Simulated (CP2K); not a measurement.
The system is MnO2.

```xyz
3
Lattice="2.8566 0.0000 0.0000 -1.4283 2.4739 0.0000 0.0000 0.0000 4.6014" Properties=species:S:1:pos:R:3 pbc="T T T"
Mn    0.0000    0.0000    2.3007
O     0.0000    1.6492    3.2499
O     1.4283    0.8246    1.3515
```

Measurements of this composition are mostly on another form, of space group No. 136.

Program: CP2K 2026.2. Alike in all runs: task band structure; spin collinear, ferromagnetic start; cell as given; k mesh 11 × 11 × 6.

Problem. Order these runs on this cell by their pressure, lowest first.
A. level LDA; potentials or basis GTH_POTENTIALS Mn GTH-PADE-q15, O GTH-PADE-q6; TZVP-MOLOPT-SR-GTH, TZVP-MOLOPT-PBE-GTH basis; smearing fermi-dirac 0.1 eV; EPS_DEFAULT 1.0E-10; points a segment of the path (NPOINTS) 8; bands added on the path 6; CUTOFF of the grids 600 Ry
B. level r2SCAN; potentials or basis POTENTIAL_UZH Mn GTH-SCAN-q15, O GTH-SCAN-q6; TZVP-MOLOPT-SR-GTH, TZVP-MOLOPT-SCAN-GTH basis; smearing fermi-dirac 0.01 eV; EPS_DEFAULT 1.0E-10; points a segment of the path (NPOINTS) 10; bands added on the path 6; CUTOFF of the grids 850 Ry
C. level PBEsol; potentials or basis GTH_POTENTIALS Mn GTH-PBE-q15; POTENTIAL_UZH O GTH-PBE-q6; TZVP-MOLOPT-SR-GTH, TZVP-MOLOPT-PBE-GTH basis; smearing fermi-dirac 0.0259 eV; EPS_DEFAULT 1.0E-9; points a segment of the path (NPOINTS) 10; bands added on the path 2; CUTOFF of the grids 600 Ry
D. level PBE; potentials or basis GTH_POTENTIALS Mn GTH-PBE-q15; POTENTIAL_UZH O GTH-PBE-q6; TZVP-MOLOPT-SR-GTH, TZVP-MOLOPT-PBE-GTH basis; smearing fermi-dirac 0.05 eV; EPS_DEFAULT 1.0E-9; points a segment of the path (NPOINTS) 10; bands added on the path 4; CUTOFF of the grids 600 Ry

Solution. A (-9.2 GPa), C (-0.8 GPa), B (1.5 GPa), D (5.5 GPa).

Caveats: the basis of atomic orbitals isn't converged, which shifts pressures, moduli and gaps; a cell with one magnetic atom can't hold antiferromagnetic order, which such compounds often take; the potentials were made for another functional, which shifts forces and pressure (some runs).

Wall times with 3 atoms in the input: LDA band structure, 3.2 min; PBEsol band structure, 11 min; PBE band structure, 11 min; r2SCAN band structure, 12 min. They ran on one thread of AMD EPYC 7R43 (Zen 3). Launch command: `OMP_NUM_THREADS=1 cp2k.psmp -i mno2_bands.inp -o mno2_bands.out`. The times give a sense of scale, and aren't a controlled comparison. The hosts were shared, so the times are rough.
